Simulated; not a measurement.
Crystal: InGaP2.

```
CELL_PARAMETERS angstrom
2.02737 1.17050 6.63434
-2.02737 1.17050 6.63434
0.00000 -2.34101 6.63434
ATOMIC_POSITIONS crystal
In 0.49975 0.49975 0.49975
Ga 0.99978 0.99978 0.99978
P 0.37004 0.37004 0.37004
P 0.88043 0.88043 0.88043
```

The cell comes from a database or a generator and needn't be the stable form of this composition.

Base run:

* Program: an electronic-structure code
* Functional: PBEsol
* Potentials or basis: all-electron LAPW, scalar-relativistic
* Cutoff: 249 eV
* Density cutoff: 997 eV
* Basis error allowed: 0.002 eV/atom
* k mesh: 8 × 8 × 8
* Occupations: fermi-dirac, width 0.05 eV
* Spin: no spin polarisation

Its results: band gap on the k mesh 0.48 eV, direct; pressure -2.6 GPa; largest force 0.055 eV/Å.

The run is repeated on the same cell with these changes: functional from PBEsol to LDA. What comes out?

Band gap on the k mesh 0.36 eV, direct; pressure -4.4 GPa; largest force 0.071 eV/Å.

LDA binds more tightly than PBEsol, so the same cell stands under less pressure.

Caveats: spin-orbit coupling is left out, which moves the levels of the heavy elements.

Not every run made on this cell is shown here.

Wall-clock times with 4 atoms in the input: LDA band structure, 48 s; PBEsol band structure, 49 s. They ran on 2 threads of Arm Neoverse V2. Each time covers all that its run computed. The hosts were shared, so the times are rough. The program was a development build.
